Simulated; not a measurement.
# SnO2: what 5 defects on O sites do to their neighbours

Host: SnO2 (rutile type, P4_2/mnm), a cell from the COD. Each run holds one defect in a supercell and relaxes the ions at the host's lattice; DFT with the program (plane waves and PAW, scalar-relativistic, PBE). Charged cells have a uniform background.

Problem. How do the neighbours respond to each defect?

Solution. 

| defect | cell charge | atoms in the cell | neighbours in the host (Å) | after relaxing (Å) | change (%) | gap on the mesh (eV) |
| --- | --- | --- | --- | --- | --- | --- |
| N for O | -1 | 36 | 3 Sn at 2.05 | 1.99–2.01 | -2.5 | 0.2 |
| F for O | 0 | 36 | 3 Sn at 2.05 | 2.14–2.20 | +6.0 | none |
| P for O | -1 | 36 | 3 Sn at 2.05 | 2.20–2.28 | +9.8 | none |
| S for O | 0 | 36 | 3 Sn at 2.05 | 2.22–2.31 | +11.0 | 0.9 |
| Cl for O | +1 | 36 | 3 Sn at 2.05 | 2.27–2.40 | +14.6 | 1.3 |

The neighbours move outwards for F for O, P for O (-1), S for O and Cl for O (+1). They move inwards for N for O (-1). The widest shell is that of Cl for O (+1) (+14.6 %), the tightest that of N for O (-1) (-2.5 %). Over the substituted atoms the rank correlation of the mean distance with the covalent radius of the new atom is 0.50; the charge of the cells differs too.

The perfect cells hold 36 atoms, so the defects feel their images. No gap above 0.1 eV remains in the cells of F for O and P for O (-1), so the state there may be spread over the cell or only partly filled; the count of electrons, a small gap of the host in PBE or the small cell can cause that. The calculated pressure of the neutral cells reaches 17 GPa. The atoms started on their sites, so minima off the site may be missed. Runs in which the defect rebuilt its surroundings (a neighbour moved by more than 0.75 Å, or the shell split) are left out, so the table shows the tamer cases.

Run times: 5 timed runs behind this (inputs of 36 atoms) took 60 s to 8.2 min of wall time each (median 4 min), on 1 to 4 threads of various AMD EPYC, Arm Neoverse and Intel Xeon processors. Launch command of the longest: `dft run input.yaml --threads 1 --pin off --max-ram 3072MiB --backend cpu --events-out ev --progress --plain --runs-dir out`. The machines were shared, so the times are rough. The program was a development build.
